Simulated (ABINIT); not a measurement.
Here is an ABINIT 10.8.3 (patched build) calculation.

File run.abi:

```
# Pseudopotentials
pp_dirpath "./"
pseudos "In.GGA_PBE-JTH.xml, P.GGA_PBE-JTH.xml"

# Structure
acell 4.1681106533 4.1681106532 6.83999007 Angstrom
rprim
     1.0000000000     0.0000000000     0.0000000000
    -0.5000000000     0.8660254038     0.0000000000
     0.0000000000     0.0000000000     1.0000000000
ntypat 2
znucl 49 15
natom 4
typat 1 1 2 2
xred
     0.3333333333     0.6666666667     0.0001962500
     0.6666666667     0.3333333333     0.5001962500
     0.3333333333     0.6666666667     0.3748047500
     0.6666666667     0.3333333333     0.8748047500

# Plane-wave basis
ecut 707.496042 eV
pawecutdg 48.0

# k points
kptopt 1
ngkpt 4 4 2
nshiftk 1
shiftk 0.0 0.0 0.0

# Exchange and correlation
ixc -497498
usekden 1
pawxcdev 0

# Bands and occupations
nband 22
occopt 3
tsmear 0.00183747

# SCF cycle
nstep 100
tolvrs 1.0e-7

# Output
iomode 3
prtwf 0
prtden 0
prteig 0
prtebands 0
```

Potentials or basis: JTH PAW PBE v2.0.

Run with:

```console
$ abinit run.abi > log 2>&1
```

**Question.** What does it give for the band gap on the k mesh?

**Answer.** 1.07 eV, direct.

**Question.** Estimate the pressure.

**Answer.** -0.1 GPa.

**Question.** Predict the largest force.

**Answer.** 0.022 eV/Å.

Stress tensor (GPa, compression positive):
```
 0.04  0.00  0.00
 0.00  0.04  0.00
 0.00  0.00 -0.49
```

Caveat: the k mesh is coarse (spacing up to 0.46 Å⁻¹), so the values aren't converged; the PAW data sets were made with another functional, which shifts forces and pressure a little; spin-orbit coupling is left out, which moves the levels of the heavy elements. r2SCAN opens gaps a little over a GGA but as a rule still falls short of measured ones.

Cost: the r2SCAN single point behind this (4 atoms in its input) took 90 s on one thread of Arm Neoverse V1. The host was shared with other jobs.
